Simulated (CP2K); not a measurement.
The system is Cd.

```
Cd
1.0
     3.09054    0.00000    0.00000
    -1.03018    2.91379    0.00000
    -1.03018   -1.45689    2.52341
Cd
1
Cartesian
  0.0000 0.0000 0.0000
```

This isn't the form of Cd at room conditions, which is hcp.

```yaml
Program: CP2K 2026.2
Task: relaxation of cell and atoms
Functional: PBEsol
Dispersion: D4
Potentials_or_basis: POTENTIAL_UZH Cd GTH-PBE-q12; TZVP-MOLOPT-PBE-GTH basis
Density_cutoff: 6123 eV
k_mesh: 10 × 10 × 10
Occupations: methfessel-paxton, width 0.1 eV
Spin: no spin polarisation
```

At the start: pressure -4.1 GPa; volume 22.72 Å³/atom.

Question: How do energy, volume and symmetry change on relaxing?

Answer: Over 6 steps the energy falls by 27.7 meV/atom and the volume is 20.84 Å³/atom (-8.3 %); space group R-3m (No. 166, to 0.05 Å).

The path:
| step | energy change (eV) | largest force (eV/Å) | volume (Å³) |
| --- | --- | --- | --- |
| 1 | 0.0000 | 0.0000 | 22.67 |
| 2 | -0.0125 | 0.0000 | 19.76 |
| 3 | -0.0273 | 0.0000 | 21.11 |
| 4 | -0.0278 | 0.0000 | 20.87 |
| 5 | -0.0277 | 0.0000 | 20.84 |
| 6 | -0.0277 | 0.0000 | 20.84 |

Final structure:
```xyz
1
Lattice="3.0177 0.0000 0.0000 -1.0302 2.8365 0.0000 -1.0302 -1.4569 2.4342" Properties=species:S:1:pos:R:3 pbc="T T T"
Cd    0.0000    0.0000    0.0000
```

Caveat: the printed path begins after the first move; the potentials were made for another functional, which shifts forces and pressure; the basis of atomic orbitals isn't converged, which shifts pressures, moduli and gaps; the run breaks the cell's symmetry a little; pairwise dispersion overbinds metals, which lowers pressure and volume.

Timing: the PBEsol+D4 cell relaxation behind this took 4.8 min on one thread of Arm Neoverse V1. The command was `OMP_NUM_THREADS=1 cp2k.psmp -i cd_vcrelax.inp -o cd_vcrelax.out`. The host was shared with other jobs, which can slow a run.
